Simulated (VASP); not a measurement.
# Cr (P6_3/mmc) in VASP: notebook

One crystal, Cr, is run at these levels: PBEsol; tasks: single point.

All numbers are computed with VASP 6.6.1; they aren't measurements. Logs are shortened: lines on timing, memory, paths and dates and some standing lists are left out, and cuts for length are marked.

## Step 1: The structure

Symmetry: P6_3/mmc, No. 194, hexagonal system. The conventional cell has a = 2.714 Å, b = 2.714 Å, c = 4.410 Å, α = 90.00°, β = 90.00°, γ = 120.00°. Cr (site symmetry -6m2) is surrounded by 12 Cr at 2.71 Å.

This isn't the form of Cr at room conditions, which is bcc.

## Step 2: Single point, PBEsol, collinear spin, ferromagnetic start

The input, INCAR:

```
SYSTEM = Cr
ADDGRID = .FALSE.
ALGO = Normal
EDIFF = 1E-4
ENCUT = 500
GGA = PS
ISIF = 2
ISMEAR = 1
ISPIN = 2
LASPH = .TRUE.
LCHARG = .FALSE.
LMAXMIX = 4
LORBIT = 11
LREAL = .FALSE.
LWAVE = .FALSE.
MAGMOM = 3 3
NELM = 100
PREC = Accurate
SIGMA = 0.1
```

The input, KPOINTS:

```
k-points
0
G
  17 17 9
  0 0 0
```

The input, POSCAR:

```
Cr
1.0
    2.7140000000      0.0000000000      0.0000000000
   -1.3570000000      2.3503929459      0.0000000000
    0.0000000000      0.0000000000      4.4100000000
Cr
2
Direct
    0.6666666667      0.3333333333      0.7500000000
    0.3333333333      0.6666666667      0.2500000000
```

Potentials or basis: VASP PAW PBE potentials, release 64 (Cr_pv).

On the command line:

```console
> cat potpaw_PBE.64/Cr_pv/POTCAR > POTCAR
> mpirun -np 1 vasp_std > vasp.out
```

OUTCAR:

```text
SYSTEM = Cr
   EDIFF = 1E-4
   ENCUT = 500
   GGA = PS
   ISIF = 2
   ISMEAR = 1
   ISPIN = 2
   LASPH = .TRUE.
   LORBIT = 11
   LREAL = .FALSE.
   NELM = 100
   PREC = Accurate

 Found    165 irreducible k-points:

 Following reciprocal coordinates:
            Coordinates               Weight
  0.000000  0.000000  0.000000      1.000000
  0.058824  0.000000  0.000000      6.000000
  0.117647  0.000000  0.000000      6.000000
  0.176471  0.000000  0.000000      6.000000
  0.235294  0.000000  0.000000      6.000000
  0.294118 -0.000000  0.000000      6.000000
   k-points           NKPTS =    165   k-points in BZ     NKDIM =    165   number of bands    NBANDS=     19
   number of dos      NEDOS =    301   number of ions     NIONS =      2
   total plane-waves  NPLWV =  12800
   dimension x,y,z NGX =    20 NGY =   20 NGZ =   32
   dimension x,y,z NGXF=    40 NGYF=   40 NGZF=   64
   ions per type =               2
   NGX,Y,Z   is equivalent  to a cutoff of  12.25, 12.25, 12.06 a.u.
   NGXF,Y,Z  is equivalent  to a cutoff of  24.50, 24.50, 24.13 a.u.
 SYSTEM =  Cr
   PREC   = accura    normal or accurate (medium, high low for compatibility)
   ISTART =      0    job   : 0-new  1-cont  2-samecut
   ICHARG =      2    charge: 1-file 2-atom 10-const
   ISPIN  =      2    spin polarized calculation?
   LNONCOLLINEAR =      F non collinear calculations
   LSORBIT =      F    spin-orbit coupling
   LASPH  =      T    aspherical Exc in radial PAW
   ENCUT  =  500.0 eV  36.75 Ry    6.06 a.u.   4.95  4.95  8.04*2*pi/ulx,y,z
   NELM   =    100;   NELMIN=  2; NELMDL= -5     # of ELM steps
   EDIFF  = 0.1E-03   stopping-criterion for ELM
   LREAL  =      F    real-space projection
   EDIFFG = 0.1E-02   stopping-criterion for IOM
   NSW    =      0    number of steps for IOM
   IBRION =     -1    ionic relax: 0-MD 1-quasi-New 2-CG
   NFREE  =      0    steps in history (QN), initial steepest desc. (CG)
   ISIF   =      2    stress and relaxation
   ISYM   =      2    0-nonsym 1-usesym 2-fastsym
   POTIM  = 0.5000    time-step for ionic-motion
   TEBEG  =    0.0;   TEEND  =   0.0 temperature during run
   PSTRESS=    0.0 pullay stress
   NELECT =      24.0000    total number of electrons
   NUPDOWN=      -1.0000    fix difference up-down
   EMIN   =  10.00;   EMAX   =-10.00  energy-range for DOS
   EFERMI =   0.00;   METHOD = LEGACY
   ISMEAR =     1;   SIGMA  =   0.10  broadening in eV -4-tet -1-fermi 0-gaus
   EFERMI_NEDOS =   21; number of points for ismear=-14 and -15
   IALGO  =     38    algorithm
   IMIX   =      4    mixing-type and parameters
     AMIX     =   0.40;   BMIX     =  1.00
     AMIX_MAG =   1.60;   BMIX_MAG =  1.00
  volume/ion in A,a.u.               =      14.07        94.92
  Fermi-wavevector in a.u.,A,eV,Ry     =   1.552681  2.934142 32.801180  2.410819
  Thomas-Fermi vector in A             =   2.657021
   LORBIT       =     11    0 simple, 1 ext, 2 COOP (PROOUT), +10 PAW based schemes
   GGA     = PS    functional components
   LHFCALC =     F    Hartree Fock is set to
   AEXX    =    0.0000 exact exchange contribution
   IVDW    =     0    specifies the selected vdW correction
   LEPSILON=     F    determine dielectric tensor
   LRPA    =     F    only Hartree local field effects (RPA)
 spin polarized calculation
 Methfessel and Paxton  Order N= 1 SIGMA  =   0.10
  energy-cutoff  :      500.00
  volume of cell :       28.13
 maximum number of plane-waves:       739
 NGX is ok and might be reduce to    20
   NGX =  9   NGY =  9   NGZ = 17

 number of electron      23.9999990 magnetization       1.8571692

 Free energy of the ion-electron system (eV)
  ---------------------------------------------------
  ext. energy  EPLUGINS =         0.00000000
  ---------------------------------------------------
  free energy    TOTEN  =       -18.89689673 eV

  energy without entropy =      -18.89674875  energy(sigma->0) =      -18.89684740

 E-fermi :   8.1437     XC(G=0): -12.6916

 val. band max:        8.1436637905   @ k =   0.3529   0.1765   0.0000
 cond. band min:       8.1448026558   @ k =   0.4706   0.0588   0.0000
 fundamental gap:      0.0011388653
 Fermi energy:         8.1437472025

 spin component 1

 k-point     1 :       0.0000    0.0000    0.0000
  band No.  band energies     occupation
      1     -35.1820      1.00000
      2     -34.8374      1.00000
      3     -34.8374      1.00000
      4     -34.7705      1.00000
      5     -34.7705      1.00000
      6     -34.6918      1.00000
[... 11 lines left out ...]
     18       9.5104     -0.00000
     19      14.9380      0.00000

 k-point     2 :       0.0588    0.0000    0.0000
  band No.  band energies     occupation
      1     -35.1765      1.00000
      2     -34.8496      1.00000
      3     -34.8413      1.00000
      4     -34.7832      1.00000
      5     -34.7725      1.00000
      6     -34.6938      1.00000
[... 11 lines left out ...]
     18      10.0345     -0.00000
     19      14.9381      0.00000

 k-point     3 :       0.1176    0.0000    0.0000
  band No.  band energies     occupation
      1     -35.1605      1.00000
      2     -34.8845      1.00000
      3     -34.8524      1.00000
      4     -34.8193      1.00000
      5     -34.7781      1.00000
      6     -34.7001      1.00000
[... 11 lines left out ...]
     18      10.9345      0.00000
     19      14.9389      0.00000

 k-point     4 :       0.1765    0.0000    0.0000
  band No.  band energies     occupation
      1     -35.1352      1.00000
      2     -34.9378      1.00000
      3     -34.8732      1.00000
      4     -34.8688      1.00000
      5     -34.7869      1.00000
      6     -34.7106      1.00000
[... 11 lines left out ...]
     18      11.9441      0.00000
     19      14.9486      0.00000

 k-point     5 :       0.2353    0.0000    0.0000
  band No.  band energies     occupation
      1     -35.1024      1.00000
      2     -35.0025      1.00000
      3     -34.9368      1.00000
      4     -34.8881      1.00000
      5     -34.7979      1.00000
      6     -34.7254      1.00000
[... 11 lines left out ...]
     18      13.0238      0.00000
     19      14.9448      0.00000

 k-point     6 :       0.2941   -0.0000    0.0000
  band No.  band energies     occupation
      1     -35.0698      1.00000
      2     -35.0649      1.00000
      3     -35.0013      1.00000
      4     -34.9077      1.00000
      5     -34.8097      1.00000
      6     -34.7443      1.00000
[... 11 lines left out ...]
     18      14.1532      0.00000
     19      14.9585      0.00000

 [... further k-points ...]

 spin component 2

 k-point     1 :       0.0000    0.0000    0.0000
  band No.  band energies     occupation
      1     -34.3912      1.00000
      2     -33.9590      1.00000
      3     -33.9590      1.00000
      4     -33.8910      1.00000
      5     -33.8910      1.00000
      6     -33.8906      1.00000
[... 11 lines left out ...]
     18      10.3811      0.00000
     19      15.9526      0.00000

 k-point     2 :       0.0588    0.0000    0.0000
  band No.  band energies     occupation
      1     -34.3856      1.00000
      2     -33.9715      1.00000
      3     -33.9630      1.00000
      4     -33.9040      1.00000
      5     -33.8930      1.00000
      6     -33.8927      1.00000
[... 11 lines left out ...]
     18      10.7903      0.00000
     19      15.9523      0.00000

 k-point     3 :       0.1176    0.0000    0.0000
  band No.  band energies     occupation
      1     -34.3692      1.00000
      2     -34.0073      1.00000
      3     -33.9744      1.00000
      4     -33.9410      1.00000
      5     -33.8990      1.00000
      6     -33.8987      1.00000
[... 11 lines left out ...]
     18      11.6121      0.00000
     19      15.9546      0.00000

 k-point     4 :       0.1765    0.0000    0.0000
  band No.  band energies     occupation
      1     -34.3433      1.00000
      2     -34.0620      1.00000
      3     -33.9961      1.00000
      4     -33.9912      1.00000
      5     -33.9097      1.00000
      6     -33.9077      1.00000
[... 11 lines left out ...]
     18      12.5790      0.00000
     19      15.9676      0.00000

 k-point     5 :       0.2353    0.0000    0.0000
  band No.  band energies     occupation
      1     -34.3098      1.00000
      2     -34.1283      1.00000
      3     -34.0612      1.00000
      4     -34.0109      1.00000
      5     -33.9248      1.00000
      6     -33.9189      1.00000
[... 11 lines left out ...]
     18      13.6276      0.00000
     19      16.0008      0.00000

 k-point     6 :       0.2941   -0.0000    0.0000
  band No.  band energies     occupation
      1     -34.2715      1.00000
      2     -34.1973      1.00000
      3     -34.1272      1.00000
      4     -34.0309      1.00000
      5     -33.9441      1.00000
      6     -33.9308      1.00000
[... 11 lines left out ...]
     18      14.7299      0.00000
     19      16.0263      0.00000

 [... further k-points ...]

------------------------ aborting loop because EDIFF is reached ----------------------------------------

  FORCE on cell =-STRESS in cart. coord.  units (eV):
  Direction    XX          YY          ZZ          XY          YZ          ZX
  --------------------------------------------------------------------------------------
  -------------------------------------------------------------------------------------
  Total       -5.9021121     -5.9021121     -5.1844773     -0.0000000      0.0000000      0.0000000
  in kB     -336.1469158   -336.1469158   -295.2749816     -0.0000000      0.0000000      0.0000000
  external PRESSURE =    -322.5229378 kB  Pullay stress =       0.0000000 kB

 VOLUME and BASIS-vectors are now :
 -----------------------------------------------------------------------------
  energy-cutoff  :      500.00
  volume of cell :       28.13
      direct lattice vectors                 reciprocal lattice vectors
     2.714000000  0.000000000  0.000000000     0.368459838  0.212730387  0.000000000
    -1.357000000  2.350392946  0.000000000     0.000000000  0.425460773  0.000000000
     0.000000000  0.000000000  4.410000000     0.000000000  0.000000000  0.226757370

 POSITION                                       TOTAL-FORCE (eV/Angst)
 -----------------------------------------------------------------------------------
      1.35700      0.78346      3.30750         0.000000      0.000000      0.000000
     -0.00000      1.56693      1.10250        -0.000000     -0.000000      0.000000
 -----------------------------------------------------------------------------------
    total drift:                               -0.000000      0.000000     -0.000000

  FREE ENERGIE OF THE ION-ELECTRON SYSTEM (eV)
  ---------------------------------------------------
  free  energy   TOTEN  =       -18.8968967334 eV

  energy  without entropy=      -18.8967487468  energy(sigma->0) =      -18.89684740

 total charge

# of ion       s       p       d       tot
------------------------------------------
    1        0.376   6.282   4.055  10.712
    2        0.376   6.282   4.055  10.712
--------------------------------------------------
tot          0.751  12.563   8.110  21.425

 magnetization (x)

# of ion       s       p       d       tot
------------------------------------------
    1        0.001   0.024   0.831   0.856
    2        0.001   0.024   0.831   0.856
--------------------------------------------------
tot          0.002   0.049   1.662   1.713
```

Run time: 69 s. Hardware: 1 thread of Intel Xeon Platinum 8488C (Sapphire Rapids), shared host; peak memory 0.23 GiB.

These settings aren't checked as converged: the numbers below hold their error.

Results:

| Quantity | Value |
| --- | --- |
| Free energy | -18.8969 eV |
| Pressure | -32.3 GPa |
| Band gap on the k mesh | none (metal or under the smearing width) |
| Net moment | 1.86 μB per cell |
| Site moments | Cr +0.86 μB |
| Valence electrons inside the program's atomic spheres | Cr 10.71 |

Caveat: the pressure on the cell as given is tens of GPa; the PAW data sets were made with another functional, which shifts forces and pressure a little.

[end of part 1 of 2]
